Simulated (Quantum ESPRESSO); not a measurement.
ZnPt:

```
Pt Zn
1.0
     2.86400    0.00000    0.00000
     0.00000    2.86400    0.00000
     0.00000    0.00000    3.51000
Pt Zn
1 1
Direct
  0.00000 0.00000 0.00000
  0.50000 0.50000 0.50000
```

- Program: Quantum ESPRESSO 7.5
- Task: single point
- Functional: PBEsol
- Potentials or basis: GBRV 1.5 PBEsol
- Cutoff: 762 eV
- Density cutoff: 6095 eV
- k mesh: 9 × 9 × 8
- Occupations: fermi-dirac, width 0.05 eV
- Spin: no spin polarisation

On this cell: pressure -6.0 GPa; largest force under 0.003 eV/Å; band gap on the k mesh none (metal or under the smearing width).

The same run follows on a disturbed copy (atoms moved at random, drawn with an rms of 0.05 Å):

```
CELL_PARAMETERS angstrom
2.86400 0.00000 0.00000
0.00000 2.86400 0.00000
0.00000 0.00000 3.51000
ATOMIC_POSITIONS crystal
Pt 0.98336 0.00750 0.99367
Zn 0.48172 0.48618 0.49809
```

Question: What changes?

Answer: The energy (extrapolated to zero smearing) moves by +4.1 meV/atom; pressure -5.8 GPa; largest force 0.260 eV/Å; band gap on the k mesh none (metal or under the smearing width).

Forces in eV/Å, atoms in the order of the input:
```
Pt  -0.019 -0.239  0.101
Zn   0.019  0.239 -0.101
```

Stress tensor (GPa, compression positive):
```
-5.58  0.02 -0.01
 0.02 -5.72 -0.14
-0.01 -0.14 -6.04
```

Of two timed runs behind this (PBEsol single point; inputs of 2 atoms), the shorter took 35 s of wall time and the longer 1.8 min, on 2 MPI ranks of Arm Neoverse N1. Launch command of the longer: `OMP_NUM_THREADS=1 mpirun -n 2 pw.x -nk 2 -in pw.in > pw.out`. The hosts were shared with other jobs.
